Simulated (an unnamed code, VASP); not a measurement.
**GeSe: VASP beside the unnamed code**

```
CELL_PARAMETERS angstrom
10.79000 0.00000 0.00000
0.00000 3.82000 0.00000
0.00000 0.00000 4.38000
ATOMIC_POSITIONS crystal
Se 0.14800 0.25000 0.50300
Se 0.64800 0.25000 0.99700
Se 0.35200 0.75000 0.00300
Se 0.85200 0.75000 0.49700
Ge 0.87900 0.25000 0.10600
Ge 0.37900 0.25000 0.39400
Ge 0.62100 0.75000 0.60600
Ge 0.12100 0.75000 0.89400
```

Alike in both runs: task single point; functional PBE; k mesh 3 × 7 × 6; occupations gaussian, width 0.011 eV; no spin polarisation.

|  | VASP | unnamed code |
| --- | --- | --- |
| version | VASP 6.6.1 | unnamed code |
| potentials or method | VASP PAW PBE potentials, release 64 (Se, Ge_d) | unnamed-code PAW |
| plane-wave cutoff (eV) | 520 | 420 |
| valence electrons in the cell | 80 | 120 |

The unnamed code gave:

* gap on the k mesh at the Fermi level (eV): 0.64
* least direct gap on the mesh (eV): 0.74
* pressure (GPa): 3.2
* largest component of the traceless stress (GPa): 0.63
* rms of the force components (eV/Å): 0.131

Question: Which values does VASP return?

Answer: gap on the k mesh at the Fermi level (eV): 0.63; least direct gap on the mesh (eV): 0.73; pressure (GPa): 3.3; largest component of the traceless stress (GPa): 0.64; rms of the force components (eV/Å): 0.139.

Atom by atom the forces differ by 0.011 eV/Å (rms over components). With one functional, cell and mesh, what is left measures potentials, basis and numerics. The two sets of potentials don't hold the same shells in valence.

Caveats: an odd mesh through Γ misses points on the zone boundary, where band edges often lie (VASP); odd divisions of the mesh miss points on the zone boundary, where band edges often lie, so the gap on the mesh can be too wide (unnamed code).

Cost of the runs:

- unnamed code: 6.1 s of wall time on 4 threads of an Intel Xeon Platinum 8375C (Ice Lake), started by `dft run input.yaml --threads 4 --pin off --max-ram 11264MiB --backend cpu --events-out ev --progress --plain --runs-dir out`.

Each run was timed once on a host shared with other jobs, which can slow it. A time includes anything else that the run computed. The unnamed code was a development build.
